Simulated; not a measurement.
## Exchange couplings of GdRh (Pm-3m)

```
CELL_PARAMETERS angstrom
0.00000 3.43500 3.43500
3.43500 0.00000 0.00000
0.00000 3.43500 -3.43500
ATOMIC_POSITIONS crystal
Gd 0.00000 0.00000 0.00000
Gd 0.50000 0.00000 0.50000
Rh 0.50000 0.50000 0.00000
Rh 0.00000 0.50000 0.50000
```

Geometry: a structure as deposited in COD, repeated to hold the magnetic orders; nothing is relaxed.

Settings: PBE, 6×9×6 k mesh, Fermi–Dirac smearing of 0.1 eV. PAW means the program on its default frozen-core files. Site moments are integrated in spheres about the atoms. Start moments (μB): Gd1 6.9, Gd2 -6.9.

Site moments (μB): Gd1 6.95, Gd2 -6.95, Rh3 0.00, Rh4 0.00. Cell moment 0.00 μB.

Couplings come from the force theorem (directions of the magnetic atoms constrained, all else relaxed) on a 6×9×6 mesh, with E = −Σ J e_i·e_j over ordered pairs of unit vectors, so positive J favours parallel moments.

```csv
pair,count,J PAW (meV)
"Gd1–Gd at 3.44 Å, set 1",2,+0.12
"Gd1–Gd at 3.44 Å, set 2",4,+0.10
"Gd1–Gd at 4.86 Å, set 1",4,-0.14
"Gd1–Gd at 4.86 Å, set 2",8,-0.17
Gd1–Gd at 5.95 Å,8,+0.08
"Gd1–Gd at 6.87 Å, set 1",4,+0.05
"Gd1–Gd at 6.87 Å, set 2",2,+0.04
Gd1–Gd at 7.68 Å,24,+0.01
Gd1–Gd at 8.41 Å,24,+0.01
"Gd1–Gd at 9.72 Å, set 1",4,+0.01
"Gd1–Gd at 9.72 Å, set 2",8,0.00
"Gd1–Gd at 10.30 Å, set 1",14,+0.01
"Gd1–Gd at 10.30 Å, set 2",16,0.00
```

Pairs at one distance with different couplings are listed as sets.

Question: What ordering temperature follows for classical moments?

Answer: 14.1 K in mean field, and 11.7 K by Tyablikov's decoupling, from all shells, not only those listed. Mean field overestimates it as a rule, and the couplings show only that this order is stable against small turns, not that no other order lies lower.

The couplings come from one mesh, and their convergence in k wasn't tested.

Without U a semilocal functional puts the f levels too near the Fermi level, which can change moments and the order of magnetic states; site and cell moments are spin moments. The runs typed with the search for lower states off end where their start leads. Spin–orbit coupling is left out although heavy atoms are present. With open f shells a run can end in a state that isn't the lowest. These are results for the start and cell typed. The real compound can order otherwise, in a larger cell, or not at all, since semilocal functionals at zero temperature often overstate magnetism.

Timing: the run behind this (4 atoms in its input) took 2.8 min of wall time on 2 threads of Intel Xeon 6975P-C (Granite Rapids), with a peak memory of 1.8 GiB. The command was `dft run input.yaml --threads 2 --pin off --max-ram 6144MiB --backend cpu --events-out ev --progress --plain --runs-dir out`. The host was shared, so the time is rough. The program was a development build.
